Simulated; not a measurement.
# WO2 (100): a search for reconstruction, part 3 of 3

This session takes WO2 and sets out to test whether the (100) surface reconstructs in a wider cell.

DFT PBEsol, scalar-relativistic, plane waves, PAW. The steps go on from the part before.

## (6) Relaxing from a shaken start

The upper atoms of the relaxed slab are moved at random to break the symmetry.

Input file input.yaml:

```yaml
crystal:
  lattice:
    - [2.6697137337, 0.0, 0.0]
    - [0.0, 9.9103298798, 0.0]
    - [0.0, 0.0, 22.1322961733]
  atoms:
    - { symbol: O, position: [0.5, 0.1098415118, 0.3388713011] }
    - { symbol: O, position: [0.5, 0.6098415118, 0.3388713011] }
    - { symbol: W, position: [0.0, 0.0, 0.3880557873] }
    - { symbol: W, position: [0.0, 0.5, 0.3880557873] }
    - { symbol: O, position: [0.5, 0.3901584882, 0.4372402736] }
    - { symbol: O, position: [0.5, 0.8901584882, 0.4372402736] }
    - { symbol: O, position: [0.0, 0.1401584882, 0.4508155138] }
    - { symbol: O, position: [0.0, 0.6401584882, 0.4508155138] }
    - { symbol: W, position: [0.5085405725, 0.2547661721, 0.4980321179] }
    - { symbol: W, position: [0.4918105783, 0.7457344203, 0.4978535316] }
    - { symbol: O, position: [0.0036704128, 0.3602268266, 0.5504313533] }
    - { symbol: O, position: [-0.0096694413, 0.8622415974, 0.5515092147] }
    - { symbol: O, position: [0.5019784658, 0.1232983981, 0.5731007525] }
    - { symbol: O, position: [0.5048886705, 0.6203851639, 0.5708132644] }
    - { symbol: W, position: [-0.0451576531, -0.0546808001, 0.6150737445] }
    - { symbol: W, position: [0.0798315962, 0.4806530475, 0.6014956314] }
    - { symbol: O, position: [0.4627271588, 0.5002459828, 0.6562420358] }
    - { symbol: O, position: [0.3807520084, 0.9724395308, 0.6629855544] }
basis:
  ecutwfc: 420
kpoints:
  mp_grid: { grid: [13, 4, 1] }
hamiltonian:
  xc: pbesol
scf:
  occupations: { method: gaussian, width: 0.1 }
output:
  forces: true
  eigenvalues: true
  write_density: true
  write_potential: true
  elf: true
  volumetric_format: npy
relax:
  adjacent_minimum: "off"
  f_tol: 0.02
  max_steps: 90
  constraints: [{ sites: [0, 1, 2, 3, 4, 5, 6, 7] }]
efield:
  axis: 3
  dipole_correction: true
  ramp_width: 0.04
```

Command:

```console
> dft run input.yaml --threads 4 --pin off --max-ram 10240MiB --backend cpu --events-out ev --progress --plain --runs-dir out
```

The program printed:

```text
Warning: RAYON_NUM_THREADS=4 ignored (pool sized by the plan → 4); use --threads N
Engine: dft, aarch64-unknown-linux-gnu
Pseudopotentials: kind: paw
Pseudopotential: O, paw, valence charge 6, recommended cutoff 420 eV (normal), O.paw
Pseudopotential: W, paw, valence charge 14, recommended cutoff 420 eV (normal), W.paw
Functional definition: PBEsol
  exchange = pbesol_x
  correlation = pbesol_c
Crystal: 18 atoms, lattice volume = 585.571 Å³
Basis set: ecut = 420 eV, 11509 PW (Γ), exchange–correlation on 36×144×300 points (8 copies of the dense FFT grid, shifted against one another)
Bands: 96, of which v1, the nominal top of the filled ones, is band 78 counted from 1 (77 counted from 0)
Symmetry: 1 space group operations
Space group: P1 (ITA 1), of the structure as read, at distance tolerance 8.4e-5 Å
k-points: 27 of 52 (time reversal used)
Non-local potential: O, projectors of the file, l = 0: 2, l = 1: 2, l = 2: 1
Non-local potential: W, projectors of the file, l = 0: 3, l = 1: 2, l = 2: 2, l = 3: 1
PAW form: soft (Blöchl's): semilocal exchange-correlation on the pseudo side does not see the compensation charge
PAW frozen core: O, regenerated for the run's functional, and the local potential with it (the file was generated under x = pbe(κ = 0.804, μ = 0.2195149727645171), c = pbe(β = 0.06672455060314922))
PAW frozen core: W, regenerated for the run's functional, and the local potential with it (the file was generated under x = pbe(κ = 0.804, μ = 0.2195149727645171), c = pbe(β = 0.06672455060314922))
PAW one-centre angular grid: O, 110 points (default); XC on 64 Gauss nodes
PAW one-centre angular grid: W, 590 points (default); XC on 64 Gauss nodes
Initial density: superposition of atomic densities (neutral atoms: chi_scale 0, normalization atom), corrected by the library's trained network
Initial wavefunctions: pseudopotential atomic-orbital guess
Functional: x = pbesol(κ = 0.804, μ = 0.12345679012345678), c = pbesol(β = 0.046)
SCF iter   1: F=—  HF=-68256.595264 eV  |F-HF|=—  |Δ(HF+E_count)|=         —  Δρ=1.51e-2  dr2=3.77e0  ethr=1.77e-3  p=0.124 e·Å  D=3.83e-2 V/Å  ΔV_dip=-0.85 eV  dr2_dipole=4.45e-1  V_vac-E_F(+/−)=4.49/5.34 eV  ⟨swp⟩=7.1  Hψ=11901  notcnv=0  defer=3
efield: sawtooth ramp at fractional position 0.9809 (placed from the atoms, in the widest stretch of the axis that holds none; the zero of the levels goes with the place), width 0.0400; the density the first Hamiltonian is built on has a dipole p = 0.124 e·Å; the dipole correction subtracts the counter field D = 3.83e-2 V/Å, which shifts the + side's vacuum level by -0.85 eV against the − side's; the planar-averaged density in the ramp window peaks in size at 1.3e-5 e/Å³
preconditioner: auto → LDOS  [metal: Δε(μ)=0.014 eV  Ē_g=10.744 eV  σ=0.100 eV  W_gap=0.08  n_scr=84 (ndim 8)  ℏωp=15.9 eV  f_vac=0.607  D(μ)=11.68/eV (n_scr^D=56)  β→1.0]
SCF iter   2: F=—  HF=-68256.412923 eV  |F-HF|=—  |Δ(HF+E_count)|=   1.82e-1  Δρ=9.19e-3  dr2=5.71e-1  ethr=1.77e-3  p=0.173 e·Å  D=5.33e-2 V/Å  ΔV_dip=-1.18 eV  dr2_dipole=6.84e-2  V_vac-E_F(+/−)=4.39/5.57 eV  ⟨swp⟩=2.0  Hψ=4344  notcnv=0  defer=202
SCF iter   3: F=—  HF=-68256.352543 eV  |F-HF|=—  |Δ(HF+E_count)|=   6.04e-2  Δρ=4.10e-3  dr2=9.16e-2  ethr=3.66e-4  p=0.181 e·Å  D=5.60e-2 V/Å  ΔV_dip=-1.24 eV  dr2_dipole=4.54e-5  V_vac-E_F(+/−)=4.33/5.56 eV  ⟨swp⟩=2.0  Hψ=4035  notcnv=0  defer=202
SCF iter   4: F=—  HF=-68256.337544 eV  |F-HF|=—  |Δ(HF+E_count)|=   1.50e-2  Δρ=1.11e-3  dr2=9.57e-3  ethr=5.87e-5  p=0.185 e·Å  D=5.72e-2 V/Å  ΔV_dip=-1.27 eV  dr2_dipole=1.64e-4  V_vac-E_F(+/−)=4.30/5.57 eV  ⟨swp⟩=2.0  Hψ=3817  notcnv=0  defer=202
SCF iter   5: F=—  HF=-68256.336426 eV  |F-HF|=—  |Δ(HF+E_count)|=   1.12e-3  Δρ=4.40e-4  dr2=1.20e-3  ethr=6.14e-6  p=0.187 e·Å  D=5.79e-2 V/Å  ΔV_dip=-1.28 eV  dr2_dipole=2.33e-5  V_vac-E_F(+/−)=4.29/5.57 eV  ⟨swp⟩=2.4  Hψ=4124  notcnv=0  defer=202
SCF iter   6: F=—  HF=-68256.336444 eV  |F-HF|=—  |Δ(HF+E_count)|=   1.88e-5  Δρ=1.43e-4  dr2=2.06e-4  ethr=7.70e-7  p=0.189 e·Å  D=5.83e-2 V/Å  ΔV_dip=-1.29 eV  dr2_dipole=1.09e-6  V_vac-E_F(+/−)=4.27/5.57 eV  ⟨swp⟩=2.0  Hψ=3844  notcnv=0  defer=199
SCF iter   7: F=—  HF=-68256.336475 eV  |F-HF|=—  |Δ(HF+E_count)|=   3.10e-5  Δρ=6.20e-5  dr2=5.12e-5  ethr=1.32e-7  p=0.189 e·Å  D=5.85e-2 V/Å  ΔV_dip=-1.30 eV  dr2_dipole=4.17e-6  V_vac-E_F(+/−)=4.27/5.56 eV  ⟨swp⟩=2.1  Hψ=3546  notcnv=0  defer=194
iter 8 did not close the SCF: its close was put off until two iterations running show no level that it waits for move by more than its bar (scf_convergence_deferred on its scf_iter line)
SCF iter   8: F=-68256.336480 eV  HF=-68256.336484 eV  |F-HF|=4.66e-6  |Δ(HF+E_count)|=   9.05e-6  Δρ=2.58e-5  dr2=9.71e-6  ethr=6.41e-9  p=0.190 e·Å  D=5.86e-2 V/Å  ΔV_dip=-1.30 eV  dr2_dipole=9.62e-7  V_vac-E_F(+/−)=4.27/5.56 eV  ⟨swp⟩=24.6  Hψ=29451  notcnv=0
SCF iter   9: F=-68256.336488 eV  HF=-68256.336487 eV  |F-HF|=9.13e-7  |Δ(HF+E_count)|=   2.52e-6  Δρ=8.54e-6  dr2=8.78e-7  ethr=6.23e-9  p=0.190 e·Å  D=5.87e-2 V/Å  ΔV_dip=-1.30 eV  dr2_dipole=4.76e-8  V_vac-E_F(+/−)=4.26/5.56 eV  ⟨swp⟩=14.7  Hψ=24396  notcnv=0
SCF 1 converged in 9 iterations: F = -68256.336488 eV  dr2 = 8.78e-7
relax step   1: F+E_penalty+E_count = -68256.33648790 eV  Δ(F+E_penalty+E_count) = +0.000e0 eV  max|allowed force component| = 1.311e1 eV/Å  Δτ_max = 0.0000 Å  (9 SCF iters, dr2 threshold 1.00e-5 eV, accepted)
[... from here on, the SCF cycles and remarks between the steps are left out ...]
relax step   2: F+E_penalty+E_count = -68263.63562469 eV  Δ(F+E_penalty+E_count) = -7.299e0 eV  max|allowed force component| = 6.628e0 eV/Å  Δτ_max = 0.1944 Å  (8 SCF iters, dr2 threshold 1.00e-4 eV, accepted)
relax step   3: F+E_penalty+E_count = -68265.80512734 eV  Δ(F+E_penalty+E_count) = -2.170e0 eV  max|allowed force component| = 2.227e0 eV/Å  Δτ_max = 0.1950 Å  (6 SCF iters, dr2 threshold 1.00e-4 eV, accepted)
relax step   4: F+E_penalty+E_count = -68266.31600024 eV  Δ(F+E_penalty+E_count) = -5.109e-1 eV  max|allowed force component| = 1.225e0 eV/Å  Δτ_max = 0.1939 Å  (5 SCF iters, dr2 threshold 1.00e-4 eV, accepted)
relax step   5: F+E_penalty+E_count = -68266.27679380 eV  Δ(F+E_penalty+E_count) = +3.921e-2 eV  max|allowed force component| = 1.075e0 eV/Å  Δτ_max = 0.2000 Å  (6 SCF iters, dr2 threshold 1.00e-4 eV, rejected (line search))
relax step   6: F+E_penalty+E_count = -68266.42037231 eV  Δ(F+E_penalty+E_count) = -1.044e-1 eV  max|allowed force component| = 2.611e-1 eV/Å  Δτ_max = 0.1000 Å  (8 SCF iters, accepted)
relax step   7: F+E_penalty+E_count = -68266.42700182 eV  Δ(F+E_penalty+E_count) = -6.630e-3 eV  max|allowed force component| = 3.394e-2 eV/Å  Δτ_max = 0.0236 Å  (5 SCF iters, dr2 threshold 4.26e-6 eV, accepted)
relax step   8: F+E_penalty+E_count = -68266.42713369 eV  Δ(F+E_penalty+E_count) = -1.319e-4 eV  max|allowed force component| = 9.807e-3 eV/Å  Δτ_max = 0.0071 Å  (5 SCF iters, accepted)
WARN: The output density's exchange-correlation potential varies sharply where the density is thin. Do not read a vacuum level from v_tot or v_xc, or from such a field of the output density. On a cell that repeats whose density bears no net charge and no dipole along the vacuum's axis use v_es (v_loc + v_h of the components); under efield.dipole_correction with no amplitude use v_es + v_field, which holds any external_charges[].barrier, or the levels of the report's work_function block, which leave it out; under a non-zero efield.amplitude the vacuum is tilted and has no level; on a cell that repeats and bears such a dipole with no correction it is tilted too, and efield.dipole_correction with no amplitude gives each side of its ramp a level where efield: is served; in a cell that repeats whose density bears a net charge (total_charge, or a fill off its count) it is curved and has none; of a slab under crystal.periodic whose density bears no net charge use v_es, which has a level on each side, short of where the two are joined; of another it falls or rises all the way out and has none; of a slab beside external_charges read slab_vacuum_level instead, which it has where they leave it neutral. The grid or the basis barely resolves most such structure, and the values can differ between equally converged runs; as a rule a tighter scf.convergence.dr2_threshold does not remove it. Where the density itself ripples (under the LDA too) a higher basis.ecutwfc lessens it. The files hold the spikes' plane waves up to the density's cutoff. Files: v_tot_of_output_density and the like, and their columns of v_z.tsv (output.write_potential); v_xc_of_output_density and the like, and their columns of v_comp_z.tsv (output.write_potential_components). Measured: with its Gaussian average of σ = 0.25 Å subtracted twice, the exchange-correlation potential is over 0.1 eV at 787 of the grid points where the equally averaged density (valence and model cores) is under 1e-3 e/Å³, and 0.578 eV at the most among them, at an averaged density of 8.6e-4 e/Å³. The input density's (outcome.potential() and, of a run that writes arrays, v_tot and v_xc) is over 0.1 eV, so measured, at 1026 points of its own thin density, 0.579 eV at the most. See output.write_potential in the manual, Limitations
SCF converged after 5 iterations
Free energy (F): -68266.427134 eV
Harris-Foulkes:  -68266.427134 eV  (|F-HF|=1.28e-7)
Internal energy: -68266.402064 eV  (E = F + TS)
E sigma→0 (E₀):  -68266.414599 eV
Entropy (-TS):   -0.025070 eV (-1.393 meV/atom)
Fermi energy:    1.255309 eV
Dipole field:    D = -0.018045 V/Å  (p = -0.058396 e·Å, saw-weighted, corrected)
Work function:   Φ+ = 5.9477 eV   Φ− = 5.5484 eV
Levels:          The Fermi level and band energies are counted from a zero that moves with the ramp; work functions are not
--- Per-component energies (eV) ---
  E_band       = -3072.292947
  E_kinetic    = 4793.952246
  E_local      = -143118.518082  (includes V_loc(G=0)·N_el)
  E_nonlocal   = 599.250668
  E_hartree    = 69189.748788
  E_xc         = -2452.591430
  E_vxc        = -2536.196267  (∫ρ·V_xc dr)
  E_paw        = -52443.898899  (= ΣΔE_a)
  E_vpaw       = -1190.244800  (= ΣTr[D̂ρ^β])
  E_aug_tail   = 0.028908  (compensation charges beyond the density's cutoff)
  E_efield     = 0.000527  (sawtooth field / dipole correction)
  E_vefield    = -0.045283  (∫n·V_field dr)
  E_ewald      = 55163.871002
  E_core_change = 1.754208  (= ΣΔE_core)
  E_smearing   = -0.025070  (= −TS)
  E_closure    = 0.000000  (closes the sum)
  Σ components = -68266.427134   (vs F -68266.427134, Δ=0.00e0)
--- Forces (eV/Å), atoms counted from 1 ---
  atom   1  O     -0.00008433    -2.66660658     1.74216339
  atom   2  O     -0.00007865    -2.66683683     1.74225229
  atom   3  W     -0.00008507     4.81262281    -1.63385806
  atom   4  W     -0.00076909     4.81447274    -1.63354306
  atom   5  O      0.00010005    -0.91209197     0.21220973
  atom   6  O     -0.00006325    -0.91263782     0.21181717
  atom   7  O     -0.00205308    -1.23424814    -0.32549913
  atom   8  O     -0.00052860    -1.23222585    -0.32289835
  atom   9  W      0.00401628    -0.00323539     0.00980710
  atom  10  W      0.00112184    -0.00194591     0.00237757
  atom  11  O      0.00042831    -0.00123460     0.00052413
  atom  12  O      0.00053285    -0.00264815     0.00548989
  atom  13  O     -0.00182758     0.00830261    -0.00487125
  atom  14  O     -0.00003777     0.00504131    -0.00303567
  atom  15  W      0.00038693    -0.00393315    -0.00273740
  atom  16  W     -0.00010608    -0.00171702     0.00163287
  atom  17  O     -0.00032880    -0.00011570    -0.00134944
  atom  18  O     -0.00062930    -0.00094260    -0.00041008
  max |Σ_I F_I| component: 7.17e-5 eV/Å
--- Band table (eV; the first three rows and the last of 27) ---
  k-point 0: bands = ["-74.3278", "-74.3269", "-74.2365", "-74.2364", "-74.1306", "-74.1306", "-39.0361", "-39.0335", "-38.7949", "-38.7932", "-38.6878", "-38.6869", "-38.6034", "-38.5963", "-38.5651", "-38.5590", "-38.4463", "-38.4443", "-37.9609", "-37.9602", "-37.8232", "-37.8221", "-37.7939", "-37.7925", "-20.3444", "-20.0337", "-19.7795", "-19.5048", "-19.4596", "-19.4394", "-19.0744", "-18.9902", "-17.7267", "-17.7026", "-16.8463", "-16.8385", "-8.4077", "-8.3482", "-8.0410", "-7.9358", "-7.2455", "-7.0593", "-6.9470", "-6.2406", "-6.1158", "-5.8064", "-5.6274", "-5.5287", "-4.9724", "-4.9246", "-4.8594", "-4.7687", "-4.7417", "-4.4634", "-4.3211", "-4.3157", "-4.3116", "-3.9928", "-3.8949", "-3.5198", "-3.4694", "-3.4631", "-3.3611", "-2.9920", "-2.9560", "-2.7488", "-2.6918", "-2.5331", "-2.4864", "-2.4860", "-1.9060", "-1.8547", "-1.3223", "-1.3113", "-0.3841", "-0.3473", "0.4286", "0.4854", "1.0530", "1.9003", "1.9141", "2.2907", "2.5890", "2.6092", "2.6270", "2.7926", "2.8594", "2.9272", "3.0077", "3.7396", "3.7449", "3.7554", "4.2807", "4.4508", "4.7304", "5.3883"]
[... 3 lines left out ...]
--- Relaxed structure (8 steps of the walk, 7 accepted, 0 SCFs on fresh bases) ---
  F+E_penalty+E_count = -68266.42713369 eV   max|allowed force component| = 9.807e-3 eV/Å
  atoms:
    - { symbol: O, position: [0.5, 0.1098415118, 0.3388713011] }
    - { symbol: O, position: [0.5, 0.6098415118000001, 0.3388713011] }
    - { symbol: W, position: [0.0, 0.0, 0.3880557873] }
    - { symbol: W, position: [0.0, 0.5, 0.3880557873] }
    - { symbol: O, position: [0.5, 0.39015848820000004, 0.43724027360000006] }
    - { symbol: O, position: [0.5, 0.8901584882, 0.43724027360000006] }
    - { symbol: O, position: [0.0, 0.1401584882, 0.4508155138] }
    - { symbol: O, position: [0.0, 0.6401584882000001, 0.4508155138] }
    - { symbol: W, position: [0.4998990746476246, 0.251839400819237, 0.498171730624329] }
    - { symbol: W, position: [0.49997231317142393, 0.7518566604926891, 0.49818221017277187] }
    - { symbol: O, position: [-6.63754124647712e-5, 0.3614138651083285, 0.5502204814273977] }
    - { symbol: O, position: [-1.2951409901208836e-5, 0.8614976566927498, 0.5501897605059565] }
    - { symbol: O, position: [0.500129926584866, 0.12252460292759883, 0.5698259994106522] }
    - { symbol: O, position: [0.49998798655282967, 0.6225693249122654, 0.5698412368973529] }
    - { symbol: W, position: [9.748037194306219e-5, -0.0001001328608307538, 0.607539301227377] }
    - { symbol: W, position: [-1.0698420143219282e-5, 0.499881262327593, 0.607521632190402] }
    - { symbol: O, position: [0.4999987858150362, 0.4792847779904679, 0.6699777039094489] }
    - { symbol: O, position: [0.5001185619116436, 0.9793686530499544, 0.6699979928416108] }
```

Run time: 8.7 min. Hardware: 4 threads of Arm Neoverse V2, shared host; peak memory 2.1 GiB.

Relaxation path:

```
step  energy from step 1 (eV/cell)  largest force component (eV/Å)
   1                        0.0000                         13.1128
   2                       -7.2991                          6.6277
   3                       -9.4686                          2.2273
   4                       -9.9795                          1.2251
   5                       -9.9403                          1.0746
   6                      -10.0839                          0.2611
   7                      -10.0905                          0.0339
   8                      -10.0906                          0.0098
```

Step 1 is the start. Step 5 was tried and not accepted.

Read from this run: work function 5.95 eV (top face), 5.55 eV (bottom face); dipole along +c -0.058 e·Å per cell.

Plane-averaged electrostatic potential energy of an electron across the slab, counted from the Fermi level:

(z (Å), V (eV)): (1.77, 5.55), (2.07, 5.55), (2.66, 5.55), (2.95, 5.55), (3.25, 5.55), (3.84, 5.55), (4.13, 5.55), (4.43, 5.55), (4.72, 5.55), (5.31, 5.54), (5.61, 5.53), (5.90, 5.49), (6.49, 5.09), (6.79, 4.24), (7.08, 1.16), (7.67, -4.48), (7.97, -6.77), (8.26, -9.11), (8.85, -9.92), (9.15, -7.91), (9.44, -7.59), (9.74, -8.82), (10.33, -7.93), (10.62, -9.19), (10.92, -11.07), (11.51, -8.09), (11.80, -6.35), (12.10, -7.12), (12.69, -9.87), (12.98, -10.90), (13.28, -11.54), (13.57, -11.29), (14.16, -4.09), (14.46, -2.40), (14.75, -1.92), (15.35, 3.09), (15.64, 5.22), (15.94, 5.70), (16.53, 5.92), (16.82, 5.94), (17.12, 5.94), (17.71, 5.95), (18.00, 5.95), (18.30, 5.95), (18.59, 5.95), (19.18, 5.95), (19.48, 5.95), (19.77, 5.95), (20.36, 5.95), (20.66, 5.95)

Density in a lattice plane of the grid's cell (edges 9.91 and 22.13 Å, at 0.500 of the third edge), which holds O and W.

Ten even steps from ' ' (0.00 e/Å³) to '@' (5.80 e/Å³):
```
                    
                    
                    
                    
                    
::        ::        
++        ++        
  ::        ::      
  ++..      ++..    
    ##%%      ##%%  
      ..@@      ..@@
        ..        ..
  @@        @@      
                    
                    
                    
                    
                    
                    
                    
```
Columns run along the first of these edges and rows up along the second, over one cell in 10 and 20 even steps from the bottom left corner. Atoms in the plane (fractional): O at (0.11, 0.34), O at (0.61, 0.34), O at (0.39, 0.44), O at (0.89, 0.44), W at (0.25, 0.50), W at (0.75, 0.50), O at (0.12, 0.57), O at (0.62, 0.57), O at (0.48, 0.67), O at (0.98, 0.67).

ELF in the same plane.

Ten even steps from '0' (0.00) to '9' (0.88):
```
0000000000
0000000000
0000000000
0000000000
1000110001
9300893008
8200782007
4870248702
1951019510
0188101881
3014630146
3203632036
4580545805
3860038600
0000000000
0000000000
0000000000
0000000000
0000000000
0000000000
```
Columns run along the first of these edges and rows up along the second, over one cell in 10 and 20 even steps from the bottom left corner. Atoms in the plane (fractional): O at (0.11, 0.34), O at (0.61, 0.34), O at (0.39, 0.44), O at (0.89, 0.44), W at (0.25, 0.50), W at (0.75, 0.50), O at (0.12, 0.57), O at (0.62, 0.57), O at (0.48, 0.67), O at (0.98, 0.67).

Both are smooth fields of the valence electrons: close to the nuclei they are not physical.

The highest ELF values outside the cores: 0.89 beside O, off the lines to its neighbours, 0.6 Å from O; 0.84 in the shell around O, 0.6 Å from O; 0.56 between the atoms, 1.4 Å from W.

## (7) Did it reconstruct?

```csv
start,energy from the symmetric end (eV/cell),per area of the upper face (J/m²),"work function, top (eV)",gap
symmetric,0.000,0.000,5.95,none (metal or semimetal)
shaken 1,0.000,0.000,5.95,none (metal or semimetal)
shaken 2,0.000,0.000,5.95,none (metal or semimetal)
```

## (8) Results

What follows sums up all 3 parts.

| quantity | value |
| --- | --- |
| lowest end against the symmetric one | 0.000 eV/cell |

**Reading.** The 2 shaken starts that finished end within 0.000 eV of the symmetric one: no reconstruction was found in this cell. Only this cell and these starts were tried; larger cells can reconstruct otherwise. Spin-orbit coupling is left out for W. Spin polarisation is off in the runs that give these values; a magnetic solution could lie lower.
